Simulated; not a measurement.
Clean, relaxed (110) surface of InAs, space group F-43m (No. 216) (top face towards +c; held atoms: 1, 2, 3, 4, 5, 6, 7, 8):

```xyz
16
Lattice="8.6439 0.0000 0.0000 0.0000 6.1121 0.0000 0.0000 0.0000 22.4829" Properties=species:S:1:pos:R:3 pbc="T T T"
In    2.1610    3.0561    8.0000
In    6.4829    3.0561    8.0000
As    4.3219    1.5280    8.0000
As    0.0000    1.5280    8.0000
In    4.3219    0.0000   10.1610
In    0.0000    0.0000   10.1610
As    6.4829    4.5841   10.1610
As    2.1610    4.5841   10.1610
In    6.4829    3.1086   12.4593
In    2.1610    3.1086   12.4593
As    0.0000    1.5828   12.3208
As    4.3219    1.5828   12.3208
In    0.0000   -0.3542   14.0751
In    4.3219   -0.3542   14.0751
As    2.1610    4.4309   14.7758
As    6.4829    4.4309   14.7758
```

Theory: DFT PBE+D3(BJ), scalar-relativistic, plane waves, PAW. Settings: cutoff 420 eV, Γ-centred mesh 2×3×1 on the computed 18-atom cell, Gaussian smearing of 0.10 eV; no spin polarisation. A dipole correction removes the field between periodic images along c.

HCl is put on the top face, one molecule per 52.8 Å², and relaxed from 3 starts; the cell is lengthened along c to keep the vacuum. E_ads is per molecule, from the clean relaxed slab and the free relaxed molecule; negative means bound; no zero-point or thermal terms, forces under 0.04 eV/Å, and the free molecule is spin-polarised where open-shell. Heights count from the highest slab atom. Δp counts per cell along +c.

```tsv
start	E_ads (eV)	molecule	lowest atom's height (Å)	shortest contact	Δp (e·Å)
flat, lowest atom Cl over a hollow In-In-As site	-0.56	whole	0.79	H–As 2.07 Å	-0.080
upright, lowest atom Cl over a top As site	-0.08	whole	3.52	Cl–As 3.55 Å	+0.178
random tilt, lowest atom H over a bridge In-In site	-0.29	whole	1.72	H–As 2.63 Å	+0.005
```

Each end is the local minimum that its start leads to.

Cost: 7 runs of about 40 core-minutes in all, on Intel Xeon 6975P-C (Granite Rapids) (shared hosts).